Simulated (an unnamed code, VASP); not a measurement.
# P in two plane-wave programs

Aim: how closely do two programs agree when they are given the same cell, functional and k mesh? The cell is taken from a series of runs on this material, whose earlier steps may have relaxed, scaled, displaced or heated it; both programs get it as it stands.

Main program and level: unnamed code; plane waves, with VASP 6.6.1 beside it; PBE and r2SCAN.

## 1. The starting structure

The cell holds 4 atoms: 4 P. Its edges and angles: a = 4.440 Å, b = 3.297 Å, c = 27.400 Å, α = 90.0°, β = 90.0°, γ = 90.0°. It derives from P. Vacuum lies along c.

Structure file:

```xyz
4
Lattice="4.4397 0.0000 0.0000 0.0000 3.2973 0.0000 0.0000 0.0000 27.4000" Properties=species:S:1:pos:R:3
P     1.8536    1.3136   12.6390
P     0.3662    2.9623   12.6390
P     4.0735    2.9623   14.7610
P     2.5860    1.3136   14.7610
```

## 2. VASP: single point, PBE

With cell and atoms fixed, the geometry can't cause a difference; cores, projectors, grids and the points listed under the comparison can.

Lines of VASP's logs that name or quote its potential files are left out.

INCAR reads:

```
SYSTEM = P
PREC = Accurate
ENCUT = 400
EDIFF = 1E-06
NELM = 120
ISMEAR = -1
SIGMA = 0.02
LREAL = .FALSE.
ALGO = Normal
GGA = PE
NBANDS = 16
LORBIT = 11
LWAVE = .FALSE.
LCHARG = .FALSE.
ISIF = 2
LDIPOL = .TRUE.
IDIPOL = 3
DIPOL = 0.5 0.5 0.5
LVHAR = .TRUE.
LASPH = .TRUE.
GGA_COMPAT = .FALSE.
EFERMI = MIDGAP
NELMDL = -8
```

POSCAR reads:

```
P
1.0
    4.4396593299      0.0000000000      0.0000000000
    0.0000000000      3.2973472277      0.0000000000
    0.0000000000      0.0000000000     27.4000000000
P
4
Direct
    0.4175149717      0.3983795000      0.4612761587
    0.0824850283      0.8983795000      0.4612761587
    0.9175149717      0.8983795000      0.5387238413
    0.5824850283      0.3983795000      0.5387238413
```

KPOINTS reads:

```
Automatic mesh
0
Gamma
4 6 1
0 0 0
```

Potentials, in the order of the species: P (PBE family, release 64).

Launch:

```sh
> mpirun -np 1 vasp_std
```

Numbers of over 12 decimals in the logs are rounded to 6 here.

Output:

```text
[banner, memory and clock lines left out]
running    1 mpi-ranks, on    1 nodes
 distrk:  each k-point on    1 cores,    1 groups
 distr:  one band on    1 cores,    1 groups

 POSCAR found type information on POSCAR P
 POSCAR found :  1 types and       4 ions
 LDA part: xc-table for (Slater+PW92), standard interpolation
 POSCAR, INCAR and KPOINTS ok, starting setup
 FFT: planning ... GRIDC
 FFT: planning ... GRID_SOFT
 FFT: planning ... GRID
 WAVECAR not read
 entering main loop
       N       E                     dE             d eps       ncg     rms          rms(c)
DAV:   1     0.134743900211E+03    0.13474E+03   -0.53176E+03   384   0.691E+02
DAV:   2    -0.502794031906E+01   -0.13977E+03   -0.13188E+03   648   0.143E+02
DAV:   3    -0.212942816432E+02   -0.16266E+02   -0.16211E+02   520   0.613E+01
DAV:   4    -0.216279927033E+02   -0.33371E+00   -0.33295E+00   552   0.112E+01
DAV:   5    -0.216379527587E+02   -0.99601E-02   -0.99582E-02   584   0.179E+00
DAV:   6    -0.216381012600E+02   -0.14850E-03   -0.14849E-03   584   0.187E-01
DAV:   7    -0.216381057397E+02   -0.44797E-05   -0.44797E-05   600   0.308E-02
DAV:   8    -0.216381058024E+02   -0.62671E-07   -0.62588E-07   480   0.292E-03    0.103E+01
DAV:   9    -0.214986493517E+02    0.13946E+00   -0.82805E-02   464   0.152E+00    0.608E+00
DAV:  10    -0.214319372111E+02    0.66712E-01   -0.15769E-01   504   0.212E+00    0.308E-01
DAV:  11    -0.214307064336E+02    0.12308E-02   -0.11748E-02   504   0.673E-01    0.139E-01
DAV:  12    -0.214304573042E+02    0.24913E-03   -0.59167E-04   616   0.146E-01    0.980E-02
DAV:  13    -0.214300769717E+02    0.38033E-03   -0.30962E-04   528   0.851E-02    0.633E-02
DAV:  14    -0.214299477963E+02    0.12918E-03   -0.12994E-04   528   0.517E-02    0.273E-02
[...]
DAV:  18    -0.214305646896E+02   -0.78167E-04   -0.85781E-06   456   0.107E-02    0.535E-03
DAV:  19    -0.214306081982E+02   -0.43509E-04   -0.26236E-06   440   0.668E-03    0.330E-03
DAV:  20    -0.214306383249E+02   -0.30127E-04   -0.91571E-07   384   0.363E-03    0.980E-04
DAV:  21    -0.214306610416E+02   -0.22717E-04   -0.70472E-07   392   0.263E-03    0.239E-03
DAV:  22    -0.214306706796E+02   -0.96380E-05   -0.29479E-07   408   0.199E-03    0.342E-04
DAV:  23    -0.214306779090E+02   -0.72294E-05   -0.31897E-07   408   0.174E-03    0.118E-03
DAV:  24    -0.214306792548E+02   -0.13459E-05   -0.37488E-08   360   0.919E-04    0.199E-04
DAV:  25    -0.214306796103E+02   -0.35542E-06   -0.71286E-09   320   0.388E-04
   1 F= -.21430680E+02 E0= -.21430680E+02  d E =-.447421E-09
```

Hardware: 1 MPI rank of Intel Xeon Platinum 8488C (Sapphire Rapids), shared host.

Parts of OUTCAR (step 2):

```text
ion  position               nearest neighbor table
   1  0.418  0.398  0.461-   2 2.22   2 2.22   4 2.24
   2  0.082  0.898  0.461-   1 2.22   1 2.22   3 2.24
   3  0.918  0.898  0.539-   4 2.22   4 2.22   2 2.24
   4  0.582  0.398  0.539-   3 2.22   3 2.22   1 2.24

  LATTYP: Found a simple orthorhombic cell.
 ALAT       =     3.2973472277
 B/A-ratio  =     1.3464336703
 C/A-ratio  =     8.3097102331

 Subroutine GETGRP returns: Found  8 space group operations
 (whereof  2 operations were pure point group operations)

The static configuration has the point symmetry C_2 .
 The point group associated with its full space group is D_2h.

 Found     12 irreducible k-points:

   k-points           NKPTS =     12   k-points in BZ     NKDIM =     12   number of bands    NBANDS=     16

   dimension x,y,z NGX =    30 NGY =   24 NGZ =  180
   dimension x,y,z NGXF=    60 NGYF=   48 NGZF=  360

   ENCUT  =  400.0 eV  29.40 Ry    5.42 a.u.   7.24  5.38 44.68*2*pi/ulx,y,z

   NELECT =      20.0000    total number of electrons

 k-points in reciprocal lattice and weights: Automatic mesh
   0.00000000  0.00000000  0.00000000       0.042
   0.25000000  0.00000000  0.00000000       0.083
   0.50000000  0.00000000  0.00000000       0.042
   0.00000000  0.16666667  0.00000000       0.083
   0.25000000  0.16666667  0.00000000       0.167
   0.50000000  0.16666667  0.00000000       0.083
   0.00000000  0.33333333  0.00000000       0.083
   0.25000000  0.33333333  0.00000000       0.167
   0.50000000  0.33333333  0.00000000       0.083
   0.00000000  0.50000000  0.00000000       0.042
   0.25000000  0.50000000  0.00000000       0.083
   0.50000000  0.50000000  0.00000000       0.042

 dipolmoment           0.000000      0.000000     -0.000000 electrons x Angstroem

 average (electrostatic) potential at core
       1 -91.8118       2 -91.8118       3 -91.8118       4 -91.8118

 E-fermi :  -2.4498

 k-point     1 :       0.0000    0.0000    0.0000
  band No.  band energies     occupation
    ...
      6      -7.3740      2.00000
      7      -6.2805      2.00000
      8      -4.6906      2.00000
      9      -4.5818      2.00000
     10      -2.8261      2.00000
     11      -2.0736      0.00000
     12      -1.2495      0.00000
     13      -0.0897      0.00000
     14       0.6335      0.00000
     15       1.5313      0.00000
    ...

 k-point     2 :       0.2500    0.0000    0.0000
  band No.  band energies     occupation
    ...
      6      -6.1816      2.00000
      7      -6.0232      2.00000
      8      -4.7784      2.00000
      9      -4.2841      2.00000
     10      -3.4101      2.00000
     11      -1.0531      0.00000
     12      -0.7446      0.00000
     13      -0.6803      0.00000
     14       0.3466      0.00000
     15       2.0063      0.00000
    ...

 k-point     3 :       0.5000    0.0000    0.0000
  band No.  band energies     occupation
    ...
      6      -5.9247      2.00000
      7      -5.3814      2.00000
      8      -5.3814      2.00000
      9      -3.8626      2.00000
     10      -3.8626      2.00000
     11      -0.7179      0.00000
     12      -0.7179      0.00000
     13       0.6550      0.00000
     14       0.6550      0.00000
     15       0.7778      0.00000
    ...

  Total        0.9420002      1.0962501      0.0199123      0.0000000      0.0000000      0.0000000
  in kB        3.7626749      4.3788022      0.0795368      0.0000000      0.0000000      0.0000000
  external PRESSURE =       2.7403380 kB  Pullay stress =       0.0000000 kB

  energy-cutoff  :      400.00
  volume of cell :      401.11
      direct lattice vectors                 reciprocal lattice vectors
     4.439659330  0.000000000  0.000000000     0.225242508  0.000000000  0.000000000
     0.000000000  3.297347228  0.000000000     0.000000000  0.303274096  0.000000000
     0.000000000  0.000000000 27.400000000     0.000000000  0.000000000  0.036496350

 POSITION                                       TOTAL-FORCE (eV/Angst)
 -----------------------------------------------------------------------------------
      1.85362      1.31360     12.63897        -0.020792      0.000000     -0.006693
      0.36621      2.96227     12.63897         0.020792     -0.000000     -0.006693
      4.07345      2.96227     14.76103        -0.020792     -0.000000      0.006693
      2.58604      1.31360     14.76103         0.020792      0.000000      0.006693
 -----------------------------------------------------------------------------------
    total drift:                                0.000000      0.000010     -0.000002

  FREE ENERGIE OF THE ION-ELECTRON SYSTEM (eV)
  ---------------------------------------------------
  free  energy   TOTEN  =       -21.4306796103 eV

  energy  without entropy=      -21.4306796098  energy(sigma->0) =      -21.43067961

 vacuum level on the upper side and lower side of the slab         2.081         2.081

 total charge
# of ion       s       p       d       tot
------------------------------------------
    1        1.081   1.385   0.000   2.466
    2        1.081   1.385   0.000   2.466
    3        1.081   1.385   0.000   2.466
    4        1.081   1.385   0.000   2.466
--------------------------------------------------
tot          4.322   5.542   0.000   9.864

[... 3 further parts left out ...]
```

## 3. The unnamed code: single point, PBE

The unnamed code runs on its PAW soft_1 files.

The same cell, functional, mesh and smearing now go to the unnamed code, which takes its cutoff from its data sets.

input.yaml reads:

```yaml
crystal:
  lattice:
    - [4.4396593299, 0.0, 0.0]
    - [0.0, 3.2973472277, 0.0]
    - [0.0, 0.0, 27.4]
  atoms:
    - { symbol: P, position: [0.4175149717, 0.3983795, 0.4612761587] }
    - { symbol: P, position: [0.0824850283, 0.8983795, 0.4612761587] }
    - { symbol: P, position: [0.9175149717, 0.8983795, 0.5387238413] }
    - { symbol: P, position: [0.5824850283, 0.3983795, 0.5387238413] }
  periodic: [true, true, false]
kpoints:
  mp_grid: { grid: [4, 6, 1] }
  band_path:
    path: [[0, 0, 0], [0.5, 0, 0], [0.5, 0.5, 0], [0, 0.5, 0], [0, 0, 0]]
    npoints: 10
hamiltonian:
  xc: pbe
  pseudopotentials: { kind: paw, paw: { folder: "./paw" } }
scf:
  occupations: { method: fermi_dirac, width: 0.02 }
  n_extra_bands: 5
output:
  eigenvalues: true
  write_density: true
  write_potential: true
  elf: true
  volumetric_format: npy
```

Launch:

```sh
> dft run input.yaml --threads 3 --pin off --max-ram 92160MiB --backend cuda --events-out ev --progress --plain --runs-dir out --devices 1 --max-vram 13GiB
```

Output:

```text
scf.n_extra_bands = 5 over 10 filled bands (N_el = 20.0): the run solves 15 bands
GPUs: using 1 of 1 available (devices: 1).
Engine: dft, x86_64-unknown-linux-gnu
Pseudopotentials: kind: paw
Pseudopotential: P, paw, valence charge 5, recommended cutoff 420 eV (normal), <dir>
Functional definition: PBE
  parameter kappa = 0.804
  parameter beta = 0.066725
  exchange = pbe_x(kappa = kappa, mu = beta*pi^2/3)
  correlation = pbe_c(beta = beta)
device memory: the entry about to start is reckoned to put 1.7 GiB on a device that reports 69.2 GiB free (of which the cap on the GPU budget leaves the run 13.0 GiB)
GPU FFT provider: cuFFT
GPU libraries: cuBLAS 13.8.2, cuFFT 12.4.0, cuSOLVER 12.3.4
Crystal: 4 atoms, lattice volume = 401.111 Å³
Basis set: ecut = 420 eV, 7891 PW (Γ)
Bands: 15, of which v1, the nominal top of the filled ones, is band 10 counted from 1 (9 counted from 0)
Symmetry: 8 space group operations
Space group: Pmna (ITA 53), of the structure as read, at distance tolerance 7.4e-5 Å
k-points: 12 of 24
Non-local potential: P, projectors of the file, l = 0: 2, l = 1: 2, l = 2: 1
PAW form: soft (Blöchl's): semilocal exchange-correlation on the pseudo side does not see the compensation charge
PAW one-centre angular grid: P, 110 points (default); XC on 64 Gauss nodes
Initial density: superposition of atomic densities (neutral atoms: chi_scale 0, normalization atom)
Initial wavefunctions: pseudopotential atomic-orbital guess
GPU buffer pool allocated for 138240 grid points (all kernels)
GPU transforms: local potential and band sums: pruned to the plane-wave sphere, on 30×24×192
Functional: x = pbe(κ = 0.804, μ = 0.219515), c = pbe(β = 0.066725)
SCF iter   1: F=—  HF=-3022.824752 eV  |F-HF|=—  |Δ(HF+E_count)|=         —  Δρ=1.74e-2  dr2=9.01e-1  ethr=3.10e-3  ⟨swp⟩=17.3  Hψ=2394  notcnv=0
preconditioner: auto → Resta (q_TF=auto, 1.655 Å⁻¹)  ε∞=1.8  [insulator: Δε(μ)=0.891 eV  Ē_g=9.322 eV  σ=0.020 eV  W_gap=1.00  n_scr=28 (ndim 8)  ℏωp=8.3 eV  f_vac=0.742  D(μ)=0.00/eV (n_scr^D=0)  ε∞_Penn≈1.8  vacuum switching on, ρ_ref=6.3e-3 e/Å³]
SCF iter   2: F=—  HF=-3022.647699 eV  |F-HF|=—  |Δ(HF+E_count)|=   1.77e-1  Δρ=8.96e-3  dr2=2.27e-1  ethr=3.10e-3  ⟨swp⟩=1.4  Hψ=281  notcnv=0
SCF iter   3: F=—  HF=-3022.613390 eV  |F-HF|=—  |Δ(HF+E_count)|=   3.43e-2  Δρ=1.03e-3  dr2=5.16e-3  ethr=1.13e-3  ⟨swp⟩=3.8  Hψ=392  notcnv=0
SCF iter   4: F=—  HF=-3022.610983 eV  |F-HF|=—  |Δ(HF+E_count)|=   2.41e-3  Δρ=2.39e-4  dr2=4.39e-4  ethr=2.58e-5  ⟨swp⟩=3.5  Hψ=524  notcnv=0
SCF iter   5: F=—  HF=-3022.610946 eV  |F-HF|=—  |Δ(HF+E_count)|=   3.69e-5  Δρ=1.10e-4  dr2=7.83e-5  ethr=2.19e-6  ⟨swp⟩=3.2  Hψ=373  notcnv=0
SCF iter   6: F=—  HF=-3022.610911 eV  |F-HF|=—  |Δ(HF+E_count)|=   3.54e-5  Δρ=1.31e-5  dr2=7.88e-7  ethr=3.91e-7  ⟨swp⟩=3.0  Hψ=372  notcnv=0
SCF iter   7: F=—  HF=-3022.610911 eV  |F-HF|=—  |Δ(HF+E_count)|=   7.28e-7  Δρ=4.23e-6  dr2=1.39e-7  ethr=5.00e-10  ⟨swp⟩=9.1  Hψ=998  notcnv=0
SCF iter   8: F=-3022.610911 eV  HF=-3022.610911 eV  |F-HF|=8.04e-10  |Δ(HF+E_count)|=   3.18e-8  Δρ=4.18e-7  dr2=1.32e-9  ethr=5.00e-10  ⟨swp⟩=2.6  Hψ=379  notcnv=0
SCF 1 converged in 8 iterations: F = -3022.610911 eV  dr2 = 1.32e-9
  greatest PAW one-centre occupation: 0.807 electrons in one spin orbital (limit 2), on the P atom at site 3 (counted from 0), in its partial waves of l = 0
device memory: the entry about to start is reckoned to put 3.0 GiB on a device that reports 71.4 GiB free (of which the cap on the GPU budget leaves the run 13.0 GiB)
NSCF: frozen V_eff on 41 k-points, pencils in batches of 32, up to order 68
WARN: The output density's exchange-correlation potential varies sharply where the density is thin. Do not read a vacuum level from v_tot or v_xc, or from such a field of the output density. On a cell that repeats whose density bears no net charge and no dipole along the vacuum's axis use v_es (v_loc + v_h of the components); under efield.dipole_correction with no amplitude use v_es + v_field, which holds any externa [...]
SCF converged after 8 iterations
Free energy (F): -3022.610911 eV
Harris-Foulkes:  -3022.610911 eV  (|F-HF|=8.04e-10)
Internal energy: -3022.610911 eV  (E = F + TS)
E sigma→0 (E₀):  -3022.610911 eV
Fermi energy:    -4.542415 eV
--- Per-component energies (eV) ---
  E_band       = -222.417608
  E_kinetic    = 273.411202
  E_local      = -13751.125206  (includes V_loc(G=0)·N_el)
  E_nonlocal   = 130.265406
  E_hartree    = 6699.045587
  E_xc         = -290.313580
  E_vxc        = -242.281048  (∫ρ·V_xc dr)
  E_paw        = -2232.620133  (= ΣΔE_a)
  E_vpaw       = -30.781054  (= ΣTr[D̂ρ^β])
  E_aug_tail   = -0.000001  (compensation charges beyond the density's cutoff)
  E_ewald      = 6148.725814
  E_smearing   = -0.000000  (= −TS)
  E_closure    = -0.000000  (closes the sum)
  Σ components = -3022.610911   (vs F -3022.610911, Δ=0.00e0)
--- Band table (eV; the first three rows and the last of 12) ---
  k-point 0: bands = [... 6 lower, -8.3918, -6.7811, -6.6930, -4.9102, -4.1747, -3.3679, -2.2188, -1.4751, ... 1 higher]
  k-point 1: bands = [... 6 lower, -9.3157, -7.7687, -6.6423, -5.0576, -3.8573, -2.8787, -1.0948 (-1.0948°), -0.7389, ... 1 higher]
  k-point 2: bands = [... 6 lower, -8.5095, -7.7089, -6.7829, -5.8919, -3.9359, -3.0049, -2.7303, -2.2379, ... 1 higher]
  k-point 11: bands = [... 6 lower, -9.7725, -9.7725, -6.2127, -6.2127, -2.5119, -2.5119, -0.6695, -0.6695, ... 1 higher]
  ° read free of the cell's end (the report's vacuum.weakly_bound_levels)
```

Run time: 18 s. Hardware: 1 × NVIDIA H100 80GB HBM3 (shared by up to 6 runs) with 3 threads of AMD EPYC 7R13 (Zen 3), shared host; peak memory 0.97 GiB.

## 4. Comparison

Known differences besides the potentials themselves: the unnamed code cuts the interaction across the vacuum, VASP repeats the sheet with a dipole correction (LDIPOL); the cutoff is 420 eV in the unnamed code and 400 eV in VASP. Total energies have different zeros and are not compared.

Both answers:

| quantity | unnamed code | VASP | difference |
| --- | --- | --- | --- |
| gap on the k mesh (eV) | 0.736 | 0.752 | -0.017 |

A gap on the mesh is an upper bound, since the band edges may lie between its points. Where the cell holds vacuum, a pressure given here is an average over it and none of the material.

[end of part 1 of 2]

[Lines on the potential files, build, host, timing and source positions are cut from VASP's logs without a mark.]

[Logs are printed without paths, hosts, clocks, repeated set-up lines and the standing remarks that a program may print on its own settings, such as how far it seeks lower states.]

[Hosts, paths, dates, database ids (printed as entryN), source tags and the programs' standing remarks are cut or masked in the printed files.]

[VASP runs that did not converge can be left out without a line of their own.]
